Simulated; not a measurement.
## ScIn under pressure: fit and missing row

ScIn, P4/mmm, a = 3.222 Å, c = 4.357 Å. The structure is a Materials Project entry; whether it is the stable form wasn't checked. The program: PBE, PAW, 420 eV, Γ-centred 14×14×10 mesh on 2 atoms, Gaussian smearing 0.10 eV; collinear spin, largest moment 0.3 μB. Cell and atoms are relaxed at each pressure, and no other structure is tried, so the rows at high pressure may lie past a change of phase.

| V (Å³/atom) | P (GPa) |
| --- | --- |
| ? | 50.03 |
| 17.972 | 25.00 |
| 19.749 | 12.00 |
| 21.424 | 4.00 |
| 22.280 | 1.00 |
| 22.608 | 0.00 |
| 22.968 | -1.00 |

**Question.** Take V0 = 22.608 Å³/atom, fit the third-order Birch–Murnaghan form to the other rows, and predict the missing volume.

**Answer.** With the Eulerian strain f = ½[(V0/V)^(2/3) − 1] and y = P/[3f(1 + 2f)^(5/2)], the form is the line y = B0 + 1.5 B0 (B0′ − 4) f. Rows (f, y): 0.08266, 68.8; 0.04716, 67.7; 0.01826, 66.8; 0.00490, 66.4; -0.00524, 65.3. Means f = 0.02955, y = 67.000; Σ(Δf)² = 0.005076, ΣΔfΔy = 0.1841; the slope is their ratio. y = 65.93 + 36.27 f GPa, so B0 = 65.9 GPa and B0′ = 4 + 2 × (36.27)/(3 × 65.93) = 4.37. P = 50.03 GPa is met at f = 0.13155 (y = 70.70), so V = V0 (1 + 2f)^(−3/2) = 15.926 Å³/atom. The run gave 15.888 Å³/atom, so the fit is 0.038 Å³/atom too high, 0.54 % of the span of the series, against an rms of 0.003 Å³/atom on the fitted rows. The row lies outside the fitted range. A fourth-order term fitted to the same rows gives P = 49.40 GPa at this row's volume (the line 50.64, the run 50.03), no gain.

Run times: 7 of the runs behind this (inputs of 2 atoms) took 74 s to 2.3 min of wall time each (median 87 s), on one thread of Arm Neoverse V1 (where recorded). For example: PBE cell relaxation, 2.3 min. Launch command of the longest: `dft run input.yaml --threads 1 --pin off --max-ram 3072MiB --backend cpu --events-out ev --progress --plain --runs-dir out`. Some hosts were shared with other jobs. The program was a development build.
